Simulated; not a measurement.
**Clamped-ion strain scan in ZnCdS2**

The calculation used DFT PBEsol, scalar-relativistic, plane waves, PAW. Settings: plane waves to 420 eV, k-mesh 8×8×6 (Γ-centred), Gaussian smearing 0.05 eV. No spin polarisation. Energies are free energies at this smearing, counted from the undisturbed cell; pressure is positive in compression.

Zero of the scan (as given, not relaxed at this level; it stands at -1.7 GPa, and it needn't be the usual structure):

```
Zn Cd S
1.0
     3.95435    0.00000    0.00000
     0.00000    3.95435    0.00000
     0.00000    0.00000    5.71912
Zn Cd S
1 1 2
Direct
  0.00000 0.00000 0.50000
  0.50000 0.50000 0.00000
  0.50000 0.00000 0.27642
  0.00000 0.50000 0.72358
```

The cell is strained by ε times the Voigt pattern (0, 0, 1, 0, 0, 0) (xx, yy, zz, yz, xz, xy; engineering shear) with fractional coordinates fixed.

```
      ε  ΔE (meV/atom) stress summed along the pattern (GPa, tension positive) pressure (GPa) gap on the mesh (eV)
-0.1500              ?                                                        ?            12.2                  1.82
-0.1125           54.4                                                    -9.17             7.8                  1.70
-0.0750              ?                                                    -5.23               ?                  1.60
 0.0000            0.0                                                     1.82            -1.7                  1.29
 0.0375           17.8                                                     4.93            -3.8                  1.13
 0.1125           98.4                                                    10.30            -7.1                  0.78
 0.1500          158.4                                                    12.57            -8.3                  0.59
```

(1) Give the withheld values.

## Answers

(1) ΔE (meV/atom) at ε = -0.1500: 113.3; stress summed along the pattern (GPa, tension positive) at ε = -0.1500: -13.39; ΔE (meV/atom) at ε = -0.0750: 16.8; pressure (GPa) at ε = -0.0750: 4.1.

Cost: 7 of the runs behind this (PBEsol single point; inputs of 4 atoms) took 9.8 to 14 s of wall time each (median 12 s), on one thread (processor not recorded). The program was a development build.
